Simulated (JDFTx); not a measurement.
# SnS2 (Berndtite-2T) (P-3m1) in JDFTx: further runs

Aim: see how the results for SnS2 (Berndtite-2T) move with the level of theory and the settings. Levels: PBEsol, LDA. Tasks: single point.

All numbers are computed with JDFTx 1.7.0 (patched build); they aren't measurements. Logs are shortened: lines on timing, memory, paths and dates and some standing lists are left out, and cuts for length are marked. The log counts tension as positive stress, the text compression.

### 1 The crystal as given

Symmetry: P-3m1, No. 164, trigonal system. Conventional cell: a = 3.639 Å, b = 3.639 Å, c = 5.868 Å, α = 90.00°, β = 90.00°, γ = 120.00°. Sn (site symmetry -3m) is surrounded by 6 S at 2.56 Å. Around S (site symmetry 3m) lie 3 Sn at 2.56 Å.

### 2 Single point, PBEsol

Contents of SnS2.in:

```
lattice \
    3.6390000000    -1.8195000000     0.0000000000 \
    0.0000000000     3.1514664444     0.0000000000 \
    0.0000000000     0.0000000000     5.8680000000
latt-scale 1.889726124626 1.889726124626 1.889726124626
coords-type Lattice
ion Sn     0.0000000000     0.0000000000     0.0000000000 1
ion S      0.6666666667     0.3333333333     0.7500000000 1
ion S      0.3333333333     0.6666666667     0.2500000000 1

ion-species pseudo/Sn.upf
ion-species pseudo/S.upf
elec-cutoff 36 288
elec-ex-corr gga-PBEsol
kpoint-folding 8 8 5
elec-smearing Gauss 0.0018374661
elec-n-bands 19
electronic-SCF nIterations 100 energyDiffThreshold 1e-09
electronic-minimize nIterations 30 energyDiffThreshold 1e-7
converge-empty-states yes
forces-output-coords Cartesian

dump-name run.$VAR
dump End Ecomponents EigStats BandEigs Kpoints Forces Stress
```

Potentials or basis: PseudoDojo-SR-PBEsol-0.4.1-standard with smoothed tails.

Run with:

```
jdftx -c 1 -i SnS2.in -o SnS2.out
```

Standard output:

```text
*************** JDFTx 1.7.0 (patched build) ***************

Input parsed successfully to the following command list (including defaults):
[... the input with its defaults ...]

---------- Setting up symmetries ----------

Found 24 point-group symmetries of the bravais lattice
Found 12 space-group symmetries with basis
Applied RMS atom displacement 3.24171e-10 bohrs to make symmetries exact.

---------- Initializing the Grid ----------
R =
[      6.87671     -3.43836            0  ]
[            0      5.95541            0  ]
[            0            0      11.0889  ]
unit cell volume = 454.131
G =
[    0.91369   0.527519         -0  ]
[          0    1.05504          0  ]
[          0         -0   0.566619  ]
Minimum fftbox size, Smin = [  56  56  88  ]
Chosen fftbox size, S = [  56  56  90  ]

---------- Initializing tighter grid for wavefunction operations ----------
R =
[      6.87671     -3.43836            0  ]
[            0      5.95541            0  ]
[            0            0      11.0889  ]
unit cell volume = 454.131
G =
[    0.91369   0.527519         -0  ]
[          0    1.05504          0  ]
[          0         -0   0.566619  ]
Minimum fftbox size, Smin = [  40  40  60  ]
Chosen fftbox size, S = [  40  40  60  ]

---------- Exchange Correlation functional ----------
Initalized PBEsol GGA exchange.
Initalized PBEsol GGA correlation.

---------- Setting up pseudopotentials ----------
Width of ionic core gaussian charges (only for fluid interactions / plotting) set to 0

Reading pseudopotential file 'pseudo/Sn.upf':
  'Sn' pseudopotential, 'PBESOL' functional
  Generated using ONCVPSP code by D. R. Hamann
  14 valence electrons, 3 orbitals, 6 projectors, 1001 radial grid points, with lMax = 2
    4D    l: 2   occupation: 10.0   eigenvalue: -0.947846
    5S    l: 0   occupation:  2.0   eigenvalue: -0.389375
    5P    l: 1   occupation:  2.0   eigenvalue: -0.136297
  Core radius for overlap checks: 2.33 bohrs.

Reading pseudopotential file 'pseudo/S.upf':
  'S' pseudopotential, 'PBESOL' functional
  Generated using ONCVPSP code by D. R. Hamann
  6 valence electrons, 2 orbitals, 6 projectors, 1001 radial grid points, with lMax = 2
    3S    l: 0   occupation:  2.0   eigenvalue: -0.631879
    3P    l: 1   occupation:  4.0   eigenvalue: -0.256451
  Core radius for overlap checks: 1.58 bohrs.

Initialized 2 species with 3 total atoms.

Folded 1 k-points by 8x8x5 to 320 k-points.

---------- Setting up k-points, bands, fillings ----------
Reduced to 40 k-points under symmetry.
Computing the number of bands and number of electrons
Calculating initial fillings.
nElectrons:  26.000000   nBands: 19   nStates: 40

----- Setting up reduced wavefunction bases (one per k-point) -----
average nbasis = 4685.547 , ideal nbasis = 4685.211

---------- Setting up ewald sum ----------
Optimum gaussian width for ewald sums = 2.553389 bohr.
Real space sum over 1521 unit cells with max indices [  6  6  4  ]
Reciprocal space sum over 2873 terms with max indices [  6  6  8  ]

---------- Allocating electronic variables ----------
Initializing wave functions:  linear combination of atomic orbitals
Note: number of bands (19) exceeds available atomic orbitals (17)
Sn pseudo-atom occupations:   s ( 2 )  p ( 2 )  d ( 10 )
S pseudo-atom occupations:   s ( 2 )  p ( 4 )
	FillingsUpdate:  mu: +0.323423850  nElectrons: 26.000000
LCAOMinimize: Iter:   0  F: -88.0819944335634091  |grad|_K:  4.829e-03  alpha:  1.000e+00
	FillingsUpdate:  mu: +0.296190372  nElectrons: 26.000000
LCAOMinimize: Iter:   1  F: -88.1524094796405393  |grad|_K:  3.396e-04  alpha:  3.774e-01  linmin: -3.726e-01  cgtest:  9.034e-01
LCAOMinimize: Encountered beta<0, resetting CG.
[... 6 lines of inner loops ...]
LCAOMinimize: Iter:   4  F: -88.1527814106304959  |grad|_K:  1.896e-06  alpha:  4.720e-01  linmin:  7.399e-05  cgtest: -2.017e-04
	FillingsUpdate:  mu: +0.296945691  nElectrons: 26.000000
LCAOMinimize: Iter:   5  F: -88.1527814275505222  |grad|_K:  1.058e-07  alpha:  6.520e-01  linmin:  5.747e-04  cgtest: -4.672e-04
LCAOMinimize: Converged (|Delta F|<1.000000e-06 for 2 iters).

-------- Electronic minimization -----------
Will mix electronic density at each iteration.
	FillingsUpdate:  mu: +0.296945691  nElectrons: 26.000000
	FillingsUpdate:  mu: +0.274483646  nElectrons: 26.000000
SCF: Cycle:  0   F: -88.197275311876169   dF: -4.449e-02   |Residual|: 1.265e-01   |deigs|: 1.087e-01
	FillingsUpdate:  mu: +0.275214000  nElectrons: 26.000000
SCF: Cycle:  1   F: -88.257682817022484   dF: -6.041e-02   |Residual|: 5.208e-02   |deigs|: 1.301e-02
	FillingsUpdate:  mu: +0.276846871  nElectrons: 26.000000
SCF: Cycle:  2   F: -88.269982784860474   dF: -1.230e-02   |Residual|: 1.618e-02   |deigs|: 6.230e-03
	FillingsUpdate:  mu: +0.278169822  nElectrons: 26.000000
SCF: Cycle:  3   F: -88.270131024523835   dF: -1.482e-04   |Residual|: 6.880e-03   |deigs|: 1.234e-03
	FillingsUpdate:  mu: +0.279262301  nElectrons: 26.000000
SCF: Cycle:  4   F: -88.270254966714162   dF: -1.239e-04   |Residual|: 2.287e-03   |deigs|: 1.469e-03
	FillingsUpdate:  mu: +0.279340799  nElectrons: 26.000000
SCF: Cycle:  5   F: -88.270259154289548   dF: -4.188e-06   |Residual|: 6.636e-04   |deigs|: 1.088e-04
	FillingsUpdate:  mu: +0.279473445  nElectrons: 26.000000
SCF: Cycle:  6   F: -88.270260807339980   dF: -1.653e-06   |Residual|: 3.619e-04   |deigs|: 1.462e-04
	FillingsUpdate:  mu: +0.279488311  nElectrons: 26.000000
SCF: Cycle:  7   F: -88.270261572758812   dF: -7.654e-07   |Residual|: 7.469e-05   |deigs|: 3.997e-05
	FillingsUpdate:  mu: +0.279487015  nElectrons: 26.000000
SCF: Cycle:  8   F: -88.270261801240252   dF: -2.285e-07   |Residual|: 7.720e-05   |deigs|: 1.454e-05
	FillingsUpdate:  mu: +0.279488460  nElectrons: 26.000000
SCF: Cycle:  9   F: -88.270261925854840   dF: -1.246e-07   |Residual|: 5.366e-05   |deigs|: 1.964e-05
	FillingsUpdate:  mu: +0.279487659  nElectrons: 26.000000
SCF: Cycle: 10   F: -88.270261976445568   dF: -5.059e-08   |Residual|: 2.342e-05   |deigs|: 9.933e-06
	FillingsUpdate:  mu: +0.279487075  nElectrons: 26.000000
SCF: Cycle: 11   F: -88.270262000327619   dF: -2.388e-08   |Residual|: 1.114e-05   |deigs|: 1.382e-05
	FillingsUpdate:  mu: +0.279487231  nElectrons: 26.000000
SCF: Cycle: 12   F: -88.270262010872784   dF: -1.055e-08   |Residual|: 6.258e-06   |deigs|: 6.659e-06
	FillingsUpdate:  mu: +0.279487209  nElectrons: 26.000000
SCF: Cycle: 13   F: -88.270262015996195   dF: -5.123e-09   |Residual|: 6.967e-06   |deigs|: 7.316e-06
	FillingsUpdate:  mu: +0.279487186  nElectrons: 26.000000
SCF: Cycle: 14   F: -88.270262017873549   dF: -1.877e-09   |Residual|: 6.951e-06   |deigs|: 3.293e-06
	FillingsUpdate:  mu: +0.279487037  nElectrons: 26.000000
SCF: Cycle: 15   F: -88.270262019296723   dF: -1.423e-09   |Residual|: 7.178e-06   |deigs|: 6.150e-06
	FillingsUpdate:  mu: +0.279487190  nElectrons: 26.000000
SCF: Cycle: 16   F: -88.270262019713982   dF: -4.173e-10   |Residual|: 4.275e-06   |deigs|: 3.418e-06
	FillingsUpdate:  mu: +0.279487205  nElectrons: 26.000000
SCF: Cycle: 17   F: -88.270262019962104   dF: -2.481e-10   |Residual|: 3.421e-06   |deigs|: 2.954e-06
SCF: Converged (|Delta E|<1.000000e-09 for 2 iters).

Setting wave functions to eigenvectors of Hamiltonian
Converging empty states (this may take a while): |deigs|: 1.940e-05

# Stress tensor in Cartesian coordinates [Eh/a0^3]:
[  -4.8384e-05            0            0  ]
[            0  -4.8384e-05            0  ]
[            0            0 -5.17449e-05  ]

# Ionic positions in lattice coordinates:
ion Sn   0.000000000000000   0.000000000000000   0.000000000000000 1
ion S   0.666666666666667   0.333333333333333   0.750000000000000 1
ion S   0.333333333333333   0.666666666666667   0.250000000000000 1

# Forces in Cartesian coordinates:
force Sn   0.000000000000000  -0.000000000000000  -0.000000000000000 1
force S   0.000000000000000   0.000000000000000  -0.002720114298860 1
force S   0.000000000000000  -0.000000000000000   0.002720114298860 1

# Energy components:
   Eewald =      -58.7863436934241008
       EH =       28.2113372048463624
     Eloc =      -77.5737288795625801
      Enl =      -19.3695310936766916
      Exc =      -28.1611129061919030
 Exc_core =       12.4387133096486000
       KE =       54.9704040383982075
-------------------------------------
     Etot =      -88.2702620199621038
       TS =        0.0000000000000028
-------------------------------------
        F =      -88.2702620199621038

IonicMinimize: Iter:   0  F: -88.270262019962104  |grad|_K:  1.282e-03
IonicMinimize: None of the convergence criteria satisfied after 0 iterations.

#--- Lowdin population analysis ---
# oxidation-state Sn +0.739
# oxidation-state S -0.301 -0.301

Dumping 'run.eigStats' ...
	eMin: -0.524893 at state 20 ( [ +0.000000 +0.500000 +0.400000 ] spin 0 )
	HOMO: +0.247579 at state 0 ( [ +0.000000 +0.000000 +0.000000 ] spin 0 )
	mu  : +0.279487
	LUMO: +0.297244 at state 20 ( [ +0.000000 +0.500000 +0.400000 ] spin 0 )
	eMax: +0.630776 at state 16 ( [ +0.000000 +0.375000 -0.400000 ] spin 0 )
	HOMO-LUMO gap: +0.049665
	Optical gap  : +0.067831 at state 0 ( [ +0.000000 +0.000000 +0.000000 ] spin 0 )
Done!
[note: mu as printed may lie anywhere between the filled and the empty levels]
```

Run time: 2.8 min. Hardware: 1 thread of Arm Neoverse V2, shared host; peak memory 0.27 GiB.

What came out:

```yaml
Free_energy: -2401.9562 eV
Pressure: 1.5 GPa
Largest_force: 0.140 eV/Å
Band_gap_on_the_k_mesh: 1.35 eV, indirect (least direct gap 1.85 eV)
Loewdin_charges: Sn +0.74; S -0.30 e
```

Forces on the atoms (eV/Å):
```
Sn   0.000  0.000  0.000
S    0.000  0.000 -0.140
S    0.000  0.000  0.140
```

Stress tensor (GPa, compression positive):
```
1.42 0.00 0.00
0.00 1.42 0.00
0.00 0.00 1.52
```

Levels at points of the mesh, in eV from the valence-band top:
| k point | band 9 | band 10 | band 11 | band 12 | band 13 | band 14 | band 15 | band 16 | band 17 |
| --- | --- | --- | --- | --- | --- | --- | --- | --- | --- |
| (0.00, 0.00, 0.00) | -0.67 | -0.67 | -0.40 | -0.40 | 0.00 | 1.85 | 3.51 | 5.33 | 5.33 |
| (0.00, 0.50, 0.00) | -4.49 | -2.82 | -2.62 | -1.10 | -0.32 | 1.62 | 4.34 | 5.76 | 6.03 |

Caveat: spin-orbit coupling is left out, which moves the levels of the heavy elements; an odd mesh through Γ misses points on the zone boundary, where band edges often lie; this functional lacks dispersion, which binds the layers, so the pressure and a relaxed spacing across them are unreliable.

### 3 Single point, LDA

Contents of SnS2.in:

```
lattice \
    6.8767133675    -3.4383566838     0.0000000000 \
    0.0000000000     5.9554084709     0.0000000000 \
    0.0000000000     0.0000000000    11.0889128993
coords-type Lattice
ion Sn     0.0000000000     0.0000000000     0.0000000000 1
ion S      0.6666666667     0.3333333333     0.7500000000 1
ion S      0.3333333333     0.6666666667     0.2500000000 1

ion-species pseudo/Sn.upf
ion-species pseudo/S.upf
elec-cutoff 36 288
elec-ex-corr lda-PW
kpoint-folding 8 8 5
elec-smearing Fermi 0.0018374661
elec-n-bands 19
electronic-SCF nIterations 100 energyDiffThreshold 1e-09
electronic-minimize nIterations 30 energyDiffThreshold 1e-7
converge-empty-states yes
forces-output-coords Cartesian

dump-name run.$VAR
dump End Ecomponents EigStats BandEigs Kpoints Forces Stress ElecDensity
```

Potentials or basis: PseudoDojo-SR-LDA-0.4.1-standard with smoothed tails.

Run with:

```
jdftx -c 1 -i SnS2.in -o SnS2.out
```

Standard output:

```text
*************** JDFTx 1.7.0 (patched build) ***************

Input parsed successfully to the following command list (including defaults):
[... the input with its defaults ...]

---------- Setting up symmetries ----------

Found 24 point-group symmetries of the bravais lattice
Found 12 space-group symmetries with basis
Applied RMS atom displacement 3.24171e-10 bohrs to make symmetries exact.

---------- Initializing the Grid ----------
R =
[      6.87671     -3.43836            0  ]
[            0      5.95541            0  ]
[            0            0      11.0889  ]
unit cell volume = 454.131
G =
[    0.91369   0.527519         -0  ]
[          0    1.05504          0  ]
[          0         -0   0.566619  ]
Minimum fftbox size, Smin = [  56  56  88  ]
Chosen fftbox size, S = [  56  56  90  ]

---------- Initializing tighter grid for wavefunction operations ----------
R =
[      6.87671     -3.43836            0  ]
[            0      5.95541            0  ]
[            0            0      11.0889  ]
unit cell volume = 454.131
G =
[    0.91369   0.527519         -0  ]
[          0    1.05504          0  ]
[          0         -0   0.566619  ]
Minimum fftbox size, Smin = [  40  40  60  ]
Chosen fftbox size, S = [  40  40  60  ]

---------- Exchange Correlation functional ----------
Initalized Slater LDA exchange.
Initalized Perdew-Wang LDA correlation.

---------- Setting up pseudopotentials ----------
Width of ionic core gaussian charges (only for fluid interactions / plotting) set to 0

Reading pseudopotential file 'pseudo/Sn.upf':
  'Sn' pseudopotential, 'SLA  PW   NOGX NOGC' functional
  Generated using ONCVPSP code by D. R. Hamann
  14 valence electrons, 3 orbitals, 6 projectors, 1001 radial grid points, with lMax = 2
    4D    l: 2   occupation: 10.0   eigenvalue: -0.951956
    5S    l: 0   occupation:  2.0   eigenvalue: -0.397282
    5P    l: 1   occupation:  2.0   eigenvalue: -0.142135
  Core radius for overlap checks: 2.33 bohrs.

Reading pseudopotential file 'pseudo/S.upf':
  'S' pseudopotential, 'SLA  PW   NOGX NOGC' functional
  Generated using ONCVPSP code by D. R. Hamann
  6 valence electrons, 2 orbitals, 6 projectors, 1001 radial grid points, with lMax = 2
[... 44 lines left out ...]
SCF: Cycle:  1   F: -88.474790632317493   dF: -5.918e-02   |Residual|: 5.189e-02   |deigs|: 1.266e-02
	FillingsUpdate:  mu: +0.263211491  nElectrons: 26.000000
SCF: Cycle:  2   F: -88.486842201858394   dF: -1.205e-02   |Residual|: 1.594e-02   |deigs|: 5.887e-03
	FillingsUpdate:  mu: +0.264633580  nElectrons: 26.000000
SCF: Cycle:  3   F: -88.487026874145201   dF: -1.847e-04   |Residual|: 6.726e-03   |deigs|: 1.178e-03
	FillingsUpdate:  mu: +0.265384629  nElectrons: 26.000000
SCF: Cycle:  4   F: -88.487144392383655   dF: -1.175e-04   |Residual|: 2.040e-03   |deigs|: 1.335e-03
	FillingsUpdate:  mu: +0.265421522  nElectrons: 26.000000
SCF: Cycle:  5   F: -88.487147556802810   dF: -3.164e-06   |Residual|: 5.490e-04   |deigs|: 7.837e-05
	FillingsUpdate:  mu: +0.265517309  nElectrons: 26.000000
SCF: Cycle:  6   F: -88.487148966125218   dF: -1.409e-06   |Residual|: 2.858e-04   |deigs|: 1.005e-04
	FillingsUpdate:  mu: +0.265525749  nElectrons: 26.000000
SCF: Cycle:  7   F: -88.487149633188437   dF: -6.671e-07   |Residual|: 6.074e-05   |deigs|: 2.672e-05
[... 5 lines left out ...]
SCF: Cycle: 10   F: -88.487149998737337   dF: -3.974e-08   |Residual|: 2.179e-05   |deigs|: 9.813e-06
	FillingsUpdate:  mu: +0.265527390  nElectrons: 26.000000
SCF: Cycle: 11   F: -88.487150027652874   dF: -2.892e-08   |Residual|: 5.620e-06   |deigs|: 1.634e-05
	FillingsUpdate:  mu: +0.265527362  nElectrons: 26.000000
SCF: Cycle: 12   F: -88.487150034637310   dF: -6.984e-09   |Residual|: 5.132e-06   |deigs|: 6.917e-06
	FillingsUpdate:  mu: +0.265527437  nElectrons: 26.000000
SCF: Cycle: 13   F: -88.487150040354564   dF: -5.717e-09   |Residual|: 5.732e-06   |deigs|: 1.074e-05
	FillingsUpdate:  mu: +0.265527341  nElectrons: 26.000000
SCF: Cycle: 14   F: -88.487150041579937   dF: -1.225e-09   |Residual|: 7.885e-06   |deigs|: 4.766e-06
	FillingsUpdate:  mu: +0.265527696  nElectrons: 26.000000
SCF: Cycle: 15   F: -88.487150042742854   dF: -1.163e-09   |Residual|: 9.269e-07   |deigs|: 1.100e-05
	FillingsUpdate:  mu: +0.265527718  nElectrons: 26.000000
SCF: Cycle: 16   F: -88.487150042978001   dF: -2.351e-10   |Residual|: 3.253e-07   |deigs|: 4.731e-06
	FillingsUpdate:  mu: +0.265527749  nElectrons: 26.000000
SCF: Cycle: 17   F: -88.487150043165201   dF: -1.872e-10   |Residual|: 6.925e-07   |deigs|: 6.204e-06
SCF: Converged (|Delta E|<1.000000e-09 for 2 iters).

Setting wave functions to eigenvectors of Hamiltonian
Converging empty states (this may take a while):
EmptyStates: None of the convergence criteria satisfied.
|deigs|: 2.482e-05

# Stress tensor in Cartesian coordinates [Eh/a0^3]:
[   1.7788e-05            0            0  ]
[            0   1.7788e-05            0  ]
[            0            0  2.05648e-05  ]

# Ionic positions in lattice coordinates:
ion Sn   0.000000000000000   0.000000000000000   0.000000000000000 1
ion S   0.666666666666667   0.333333333333333   0.750000000000000 1
ion S   0.333333333333333   0.666666666666667   0.250000000000000 1

# Forces in Cartesian coordinates:
force Sn   0.000000000000000  -0.000000000000000   0.000000000000000 1
force S   0.000000000000000   0.000000000000000  -0.000407288320310 1
force S  -0.000000000000000  -0.000000000000000   0.000407288320310 1

# Energy components:
   Eewald =      -58.7863436934000205
       EH =       28.2121284981987124
     Eloc =      -77.5515870348817913
      Enl =      -19.3997962562660717
      Exc =      -28.0782937624238897
 Exc_core =       12.2515830650113475
       KE =       54.8651591506636436
-------------------------------------
     Etot =      -88.4871500330980751
       TS =        0.0000000100671276
-------------------------------------
        F =      -88.4871500431652009

IonicMinimize: Iter:   0  F: -88.487150043165201  |grad|_K:  1.920e-04
IonicMinimize: None of the convergence criteria satisfied after 0 iterations.

#--- Lowdin population analysis ---
# oxidation-state Sn +0.724
# oxidation-state S -0.294 -0.294

Dumping 'run.eigStats' ...
	eMin: -0.529855 at state 20 ( [ +0.000000 +0.500000 +0.400000 ] spin 0 )
	HOMO: +0.242090 at state 0 ( [ +0.000000 +0.000000 +0.000000 ] spin 0 )
	mu  : +0.265528
	LUMO: +0.288502 at state 20 ( [ +0.000000 +0.500000 +0.400000 ] spin 0 )
	eMax: +0.621204 at state 16 ( [ +0.000000 +0.375000 -0.400000 ] spin 0 )
	HOMO-LUMO gap: +0.046413
	Optical gap  : +0.062764 at state 0 ( [ +0.000000 +0.000000 +0.000000 ] spin 0 )
WARNING: the last solve of the electrons (or of bands or displaced states from it) ended unconverged.
Done!
[note: mu as printed may lie anywhere between the filled and the empty levels]
```

It took 3 min on 1 thread of Arm Neoverse V2, shared host; peak memory 0.27 GiB.

Results:

| Quantity | Value |
| --- | --- |
| Free energy | -2407.8580 eV |
| Pressure | -0.6 GPa |
| Largest force | 0.021 eV/Å |
| Band gap on the k mesh | 1.26 eV, indirect (least direct gap 1.71 eV) |
| Loewdin charges | Sn +0.72; S -0.29 e |

Forces in eV/Å, atoms in the order of the input:
```
Sn   0.000  0.000  0.000
S    0.000  0.000 -0.021
S    0.000  0.000  0.021
```

Caveat: the empty levels aren't tightly converged; spin-orbit coupling is left out, which moves the levels of the heavy elements; an odd mesh through Γ misses points on the zone boundary, where band edges often lie.

### 4 The reference run

An earlier run on the cell as given: functional PBEsol; potentials or basis PseudoDojo-SR-PBEsol-0.4.1-standard with smoothed tails; cutoff 980 eV; density cutoff 7837 eV; k mesh 8 × 8 × 5; occupations fermi-dirac, width 0.05 eV; no spin polarisation.

- Pressure: 1.5 GPa
- Largest force: 0.140 eV/Å
- Band gap on the k mesh: 1.35 eV, indirect (least direct gap 1.85 eV)
- Loewdin charges: Sn +0.74; S -0.30 e

### 5 Summary

```tsv
level	potentials or basis	smearing	gap on the mesh (eV)	pressure (GPa)	largest force (eV/Å)
PBEsol	PseudoDojo-SR-PBEsol-0.4.1-standard with smoothed tails	gaussian 0.1 eV	1.35	1.5	0.14
LDA	PseudoDojo-SR-LDA-0.4.1-standard with smoothed tails	fermi-dirac 0.05 eV	1.26	-0.6	0.02
PBEsol	PseudoDojo-SR-PBEsol-0.4.1-standard with smoothed tails	fermi-dirac 0.05 eV	1.35	1.5	0.14
```

Alike in all rows: task single point; no spin polarisation; cell as given; k mesh 8 × 8 × 5; cutoff (eV) 980.

Caveats: spin-orbit coupling is left out, which moves the levels of the heavy elements; an odd mesh through Γ misses points on the zone boundary, where band edges often lie; this functional lacks dispersion, which binds the layers, so the pressure and a relaxed spacing across them are unreliable (some runs); the empty levels aren't tightly converged (some runs).

Absolute energies hang on the potentials; compare differences alone.
